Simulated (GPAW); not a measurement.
The system is BaTaO3.

```
Ta Ba O
1.0
     4.13085    0.00000    0.00000
     0.00000    4.13085    0.00000
     0.00000    0.00000    4.13085
Ta Ba O
1 1 3
Cartesian
  2.0654 2.0654 2.0654
  0.0000 0.0000 0.0000
  2.0654 2.0654 0.0000
  2.0654 0.0000 2.0654
  0.0000 2.0654 2.0654
```

The cell comes from a database or a generator and needn't be the stable form of this composition.

Base run:

* Program: GPAW 26.7.0
* Functional: PBEsol
* Potentials or basis: PAW data sets generated in the run's folder for this functional
* Cutoff: 800 eV
* Basis: pw
* k mesh: 7 × 7 × 7
* Occupations: fermi-dirac, width 0.05 eV
* Spin: no spin polarisation
* Hubbard terms: Ta d U = 8 eV

Its results: pressure 0.1 GPa.

Problem. The run is repeated on the same cell with these changes: hubbard terms from Ta d U = 8 eV to Ta d U = 1 eV. What comes out?

Solution. Pressure -6.2 GPa.

Caveats: an odd number of electrons without spin polarisation forces a metal; a magnetic or distorted state may lie lower; U without spin polarisation on a metal has little footing.

Time and hardware: of two timed runs behind this (PBEsol+U band structure; inputs of 5 atoms), the shorter took 3.5 min of wall time and the longer 3.8 min, on one thread of Intel Xeon Platinum 8488C (Sapphire Rapids). The hosts were shared with other jobs.
